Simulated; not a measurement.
Here is a calculation.

File input.yaml:

```yaml
crystal:
  lattice:
    - [1.654122, -2.341613, 0.0]
    - [1.654122, 2.341613, 0.0]
    - [0.0, 0.0, 4.162423]
  atoms:
    - { symbol: Ta, position: [0.5, 0.5, 0.5] }
    - { symbol: Ru, position: [0.0, 0.0, 0.0] }
hamiltonian:
  xc: lda
  pseudopotentials: { kind: paw }
kpoints:
  mp_grid: { grid: [7, 7, 5] }
scf:
  occupations: { method: fermi_dirac, width: 0.05 }
output:
  forces: true
  stress: true
elastic:
  mode: clamped_ion
  stencil: two_point
```

Potentials or basis: built-in PAW.

Command:

```bash
$ dft run input.yaml --threads 2 --pin off --max-ram 5632MiB --backend cpu --events-out ev --progress --plain --runs-dir out
```

(1) What does it give for the Voigt bulk modulus?

(2) Predict the band gap on the k mesh.

(3) Predict the pressure.

## Answers

(1) 215 GPa.

(2) none (metal or under the smearing width).

(3) -13.7 GPa.

Caveat: the cell is more than 3 GPa from zero pressure, which shifts response properties; elastic constants of metals need much finer meshes, so these are rough; the PAW data sets come from PBE, with cores solved anew for the run's functional, which leaves a small shift of forces and pressure.

The LDA elastic-constant run behind this (2 atoms in its input) took 6.7 s of wall time on 2 threads of Intel Xeon 6975P-C (Granite Rapids), with a peak memory of 0.41 GiB. The host was shared with other jobs. The program was a development build.
